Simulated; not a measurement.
# YbS

```yaml
crystal:
  lattice:
    - [0.00000, 2.83190, 2.83190]
    - [2.83190, 0.00000, 2.83190]
    - [2.83190, 2.83190, 0.00000]
  atoms:
    - { symbol: Yb, position: [0.50000, 0.50000, 0.50000] }
    - { symbol: S, position: [0.00000, 0.00000, 0.00000] }
```

Atoms are numbered in the order listed.

The cell is the one relaxed in the Materials Project (mp-1820), not relaxed further here; entries there can be hypothetical.

Where the f shell is localised, expect the real compound to differ from this run without U.

No spin–orbit coupling, which matters for the heavy atoms here.

Levels of theory: DFT, r2SCAN, all-electron LAPW, scalar-relativistic; DFT, r2SCAN, PAW with the program's default frozen-core files, scalar-relativistic.

For LAPW: a Γ-centred 9×9×9 k mesh, Fermi–Dirac smearing of 0.02 eV, basis error target 0.25 meV/atom, no spin polarisation. PAW takes a cutoff of 500 eV at this cell (files made with PBE, cores remade for this functional). The runs share mesh, smearing and spin set-up. Values come from LAPW unless marked.

```json
{
 "Pressure at this cell": "-3.32 GPa",
 "Bader charges (from the PAW run)": "Yb1 +1.54, S2 -1.54 e",
 "Löwdin charges (with 0.04 e of the cell spilling out of the atomic basis, so their sizes and signs hang on that basis)": "Yb1 0.23, S2 -0.18 e",
 "Volume per atom": "22.71 Å³"
}
```

(1) Give the computed value. Density of states at the Fermi level (0.2 eV bin).

(2) Give the computed value. Band gap.

Answers

(1) 0.84 states/eV per cell.

(2) None at this level of theory (metallic, semimetallic, or a small gap that the functional closes).

Of two timed runs behind this (inputs of 2 atoms), the shorter took 12 s of wall time and the longer 19 s, on one thread (processor not recorded). Launch command: `dft run input.yaml --threads 1 --pin off --max-ram 3072MiB --backend cpu --events-out ev --progress --plain --runs-dir out`. The program was a development build.
